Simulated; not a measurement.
TiAu: single point with PBE

Crystal: TiAu.

```xyz
2
Lattice="2.9865 0.0000 0.0000 -1.4932 2.5864 0.0000 0.0000 0.0000 4.5540" Properties=species:S:1:pos:R:3 pbc="T T T"
Au    0.0000    1.7242    2.2770
Ti    0.0000    0.0000    0.0000
```

Measurements of this composition are mostly on another form, of space group No. 51.

```yaml
Program: an electronic-structure code
Task: single point
Functional: PBE
Potentials_or_basis: all-electron LAPW, scalar-relativistic
Cutoff: 238 eV (chosen from the basis error)
Basis_error_allowed: 0.001 eV/atom
k_mesh: 10 × 10 × 6
Occupations: fermi-dirac, width 0.05 eV
Spin: no spin polarisation
```

```json
{
  "Pressure": "-1.2 GPa",
  "Band gap on the k mesh": "none (metal or under the smearing width)"
}
```

Stress tensor (GPa, compression positive):
```
-1.05  0.00  0.00
 0.00 -1.05  0.00
 0.00  0.00 -1.36
```

Levels at points of the mesh, in eV from the Fermi level:
| k point | band 25 | band 26 | band 27 | band 28 | band 29 | band 30 |
| --- | --- | --- | --- | --- | --- | --- |
| (0.00, 0.00, 0.00) | -3.75 | -3.75 | -0.93 | 0.10 | 0.81 | 0.81 |
| (0.00, 0.00, -0.50) | -4.71 | -3.79 | -3.79 | -0.13 | 1.07 | 1.07 |
| (0.00, -0.50, 0.00) | -2.59 | -2.21 | -0.67 | -0.42 | 0.63 | 2.20 |
| (0.00, -0.50, -0.50) | -2.60 | -1.49 | -1.20 | 0.52 | 0.80 | 1.35 |

Run time: 32 s on 1 thread of Arm Neoverse V2, with other jobs on the host, peak memory 0.35 GiB.

The run has no spin-orbit coupling, so splittings on Au are missing.
